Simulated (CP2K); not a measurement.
# Cs2AgBiBr6 (Fm-3m) in CP2K: settings compared, part 2 of 2

CP2K 2026.2.

## Step 3: Relaxation of cell and atoms, PBEsol+D3(BJ)

Input file cs2agbibr6_vcrelax.inp:

```
&GLOBAL
  PROJECT cs2agbibr6_vcrelax
  RUN_TYPE CELL_OPT
  PRINT_LEVEL LOW
&END GLOBAL
&FORCE_EVAL
  METHOD QS
  STRESS_TENSOR ANALYTICAL
  &DFT
    BASIS_SET_FILE_NAME BASIS_MOLOPT_UZH
    POTENTIAL_FILE_NAME POTENTIAL_UZH
    &MGRID
      CUTOFF 450
      REL_CUTOFF 60
      NGRIDS 4
    &END MGRID
    &QS
      METHOD GPW
      EPS_DEFAULT 1.0E-10
      EXTRAPOLATION USE_PREV_P
    &END QS
    &KPOINTS
      SCHEME MONKHORST-PACK 3 3 3
      GAMMA_CENTERED T
    &END KPOINTS
    &SCF
      SCF_GUESS ATOMIC
      EPS_SCF 1.0E-6
      MAX_SCF 100
      ADDED_MOS 29
      CHOLESKY OFF
      EPS_EIGVAL 1.0E-7
      &DIAGONALIZATION ON
        ALGORITHM STANDARD
      &END DIAGONALIZATION
      &MIXING ON
        METHOD BROYDEN_MIXING
        ALPHA 0.4
        BETA 1.5
        NBUFFER 8
      &END MIXING
      &SMEAR ON
        METHOD FERMI_DIRAC
        ELECTRONIC_TEMPERATURE 580.23
      &END SMEAR
    &END SCF
    &XC
      &XC_FUNCTIONAL
        &GGA_X_PBE_SOL
        &END GGA_X_PBE_SOL
        &GGA_C_PBE_SOL
        &END GGA_C_PBE_SOL
      &END XC_FUNCTIONAL
      &VDW_POTENTIAL
        POTENTIAL_TYPE PAIR_POTENTIAL
        &PAIR_POTENTIAL
          TYPE DFTD3(BJ)
          REFERENCE_FUNCTIONAL PBEsol
          PARAMETER_FILE_NAME dftd3.dat
          R_CUTOFF 20
          D3_REFERENCE_CODE T
        &END PAIR_POTENTIAL
      &END VDW_POTENTIAL
    &END XC
    &PRINT
      &KPOINTS ON
      &END KPOINTS
      &MULLIKEN ON
        &EACH
          CELL_OPT 0
        &END EACH
        ADD_LAST NUMERIC
      &END MULLIKEN
      &MO ON
        ENERGIES T
        OCCUPATION_NUMBERS T
        &EACH
          QS_SCF 0
          CELL_OPT 0
        &END EACH
        ADD_LAST NUMERIC
      &END MO
    &END PRINT
  &END DFT
  &SUBSYS
    &CELL
      ABC 7.9423647876 7.9423647876 7.9423647876
      ALPHA_BETA_GAMMA 59.9999999999 60.0000000002 60.0000000001
      PERIODIC XYZ
    &END CELL
    &COORD
      SCALED
      Bi  0.0000000000 0.0000000000 0.0000000000
      Cs  0.7500000000 0.7500000000 0.7500000000
      Cs  0.2500000000 0.2500000000 0.2500000000
      Ag  0.5000000000 0.5000000000 0.5000000000
      Br  0.7494500000 0.7494500000 0.2505500000
      Br  0.2505500000 0.2505500000 0.7494500000
      Br  0.7494500000 0.2505500000 0.2505500000
      Br  0.7494500000 0.2505500000 0.7494500000
      Br  0.2505500000 0.7494500000 0.7494500000
      Br  0.2505500000 0.7494500000 0.2505500000
    &END COORD
    &KIND Bi
      BASIS_SET TZVP-MOLOPT-PBE-GTH-q5
      POTENTIAL GTH-PBE-q5
    &END KIND
    &KIND Cs
      BASIS_SET TZVP-MOLOPT-PBE-GTH-q9
      POTENTIAL GTH-PBE-q9
    &END KIND
    &KIND Ag
      BASIS_SET TZVP-MOLOPT-PBE-GTH-q11
      POTENTIAL GTH-PBE-q11
    &END KIND
    &KIND Br
      BASIS_SET TZVP-MOLOPT-PBE-GTH-q7
      POTENTIAL GTH-PBE-q7
    &END KIND
    &PRINT
      &ATOMIC_COORDINATES ON
      &END ATOMIC_COORDINATES
      &CELL ON
      &END CELL
    &END PRINT
  &END SUBSYS
  &PRINT
    &FORCES ON
    &END FORCES
    &STRESS_TENSOR ON
    &END STRESS_TENSOR
  &END PRINT
&END FORCE_EVAL
&MOTION
  &CELL_OPT
    OPTIMIZER BFGS
    MAX_ITER 40
    MAX_FORCE [eV*angstrom^-1] 0.02
    RMS_FORCE [eV*angstrom^-1] 0.02
    MAX_DR 1.0E-2
    RMS_DR 1.0E-2
    EXTERNAL_PRESSURE [bar] 0.0
    PRESSURE_TOLERANCE [bar] 300
    KEEP_SPACE_GROUP T
  &END CELL_OPT
  &PRINT
    &TRAJECTORY ON
    &END TRAJECTORY
    &CELL ON
    &END CELL
    &FORCES ON
    &END FORCES
    &STRESS ON
    &END STRESS
    &RESTART OFF
    &END RESTART
    &RESTART_HISTORY OFF
    &END RESTART_HISTORY
  &END PRINT
&END MOTION
```

Potentials or basis: POTENTIAL_UZH Bi GTH-PBE-q5, Cs GTH-PBE-q9, Ag GTH-PBE-q11, Br GTH-PBE-q7; TZVP-MOLOPT-PBE-GTH basis.

Run with:

```sh
OMP_NUM_THREADS=1 cp2k.psmp -i cs2agbibr6_vcrelax.inp -o cs2agbibr6_vcrelax.out
```

cs2agbibr6_vcrelax.out:

```text

 CP2K| version string:                                       CP2K version 2026.2
 CP2K| Input file name                                    cs2agbibr6_vcrelax.inp

 GLOBAL| Force Environment number                                              1
 GLOBAL| Basis set file name                                    BASIS_MOLOPT_UZH
 GLOBAL| Potential file name                                       POTENTIAL_UZH
 GLOBAL| MM Potential file name                                     MM_POTENTIAL
 GLOBAL| Coordinate file name                                      __STD_INPUT__
 GLOBAL| Method name                                                        CP2K
 GLOBAL| Project name                                         cs2agbibr6_vcrelax
 GLOBAL| Run type                                                       CELL_OPT
 GLOBAL| FFT library                                                       FFTW3
 GLOBAL| Diagonalization library                                       ScaLAPACK
[... 1019 lines left out ...]
 CELL| Numerically orthorhombic:                                              NO
 CELL| Periodicity                                                           XYZ
[... 1053 lines left out ...]
 MO|     66               0.527174              14.345124               0.000000
 MO|     67               0.605906              16.487528               0.000000
 MO| Sum:                                                              76.000000
 MO| E(Fermi):            0.114576 a.u.          3.117762 eV

 !-----------------------------------------------------------------------------!
                     Mulliken Population Analysis

 #  Atom  Element  Kind  Atomic population                           Net charge
       1     Bi       1          4.439545                              0.560455
       2     Cs       2          8.225422                              0.774578
       3     Cs       2          8.225422                              0.774578
       4     Ag       3         10.494831                              0.505169
       5     Br       4          7.435454                             -0.435454
       6     Br       4          7.435454                             -0.435454
       7     Br       4          7.436482                             -0.436482
       8     Br       4          7.435453                             -0.435453
       9     Br       4          7.436483                             -0.436483
      10     Br       4          7.435453                             -0.435453
 # Total charge                             76.000000                  0.000000

 !-----------------------------------------------------------------------------!

 ENERGY| Total FORCE_EVAL ( QS ) energy [hartree]           -163.457641032934134
```

Results:

* Free energy: -4447.9086 eV
* Relaxed volume: 34.41 Å³/atom
* Relaxed cell: a = 7.882 Å, b = 7.882 Å, c = 7.882 Å, α = 59.66°, β = 59.75°, γ = 59.75°
* Space group after relaxing (to 0.05 Å): R-3m (No. 166)
* Energy gained by relaxing: 10.2 meV/atom
* Ionic steps: 7
* Pressure after relaxing: 0.0 GPa
* Largest force after relaxing: 0.020 eV/Å
* Band gap on the k mesh: 1.65 eV, indirect (least direct gap 2.37 eV)
* Mulliken charges: Bi +0.56; Cs +0.77; Ag +0.51; Br -0.44 e

Forces on the atoms (eV/Å):
```
Bi   0.000  0.000  0.000
Cs   0.002  0.002  0.001
Cs  -0.002 -0.002 -0.001
Ag   0.000  0.000  0.000
Br   0.007  0.004 -0.003
Br  -0.007 -0.004  0.003
Br  -0.002 -0.016 -0.011
Br   0.007 -0.001  0.004
Br   0.002  0.016  0.011
Br  -0.007  0.001 -0.004
```

Step by step:
```csv
step,energy change (eV),largest force (eV/Å),volume (Å³)
1,0.0000,0.4880,354.27
2,-0.0144,0.4416,354.09
3,-0.0862,0.0243,351.86
4,-0.0875,0.0306,351.50
5,-0.1008,0.0545,344.69
6,-0.1015,0.0196,344.09
7,-0.1015,0.0196,344.09
```

Final structure:
```xyz
10
Lattice="7.8823 0.0000 0.0000 3.9711 6.8089 0.0000 3.9711 2.2927 6.4113" Properties=species:S:1:pos:R:3 pbc="T T T"
Bi    0.0000    0.0000    0.0000
Cs   11.8684    6.8262    4.8085
Cs    3.9561    2.2754    1.6028
Ag    7.9123    4.5508    3.2057
Br    9.8363    5.6532    1.6407
Br    5.9882    3.4484    4.7706
Br    7.8976    2.3291    1.6407
Br    9.8363    3.4484    4.7706
Br    7.9269    6.7725    4.7706
Br    5.9882    5.6532    1.6407
```

Levels at points of the mesh, in eV from the valence-band top:
```csv
k point,band 34,band 35,band 36,band 37,band 38,band 39,band 40,band 41,band 42,band 43
"(0.00, 0.00, 0.00)",-0.89,-0.89,-0.89,-0.26,-0.25,2.33,2.33,2.36,3.78,4.77
```

Caveat: Mulliken charges move with the basis; the potentials were made for another functional, which shifts forces and pressure; spin-orbit coupling is left out, which as a rule narrows the gap of such compounds by several tenths of an eV; an odd mesh through Γ misses points on the zone boundary, where band edges often lie; the basis of atomic orbitals isn't converged, which shifts pressures, moduli and gaps; the run breaks the cell's symmetry a little.
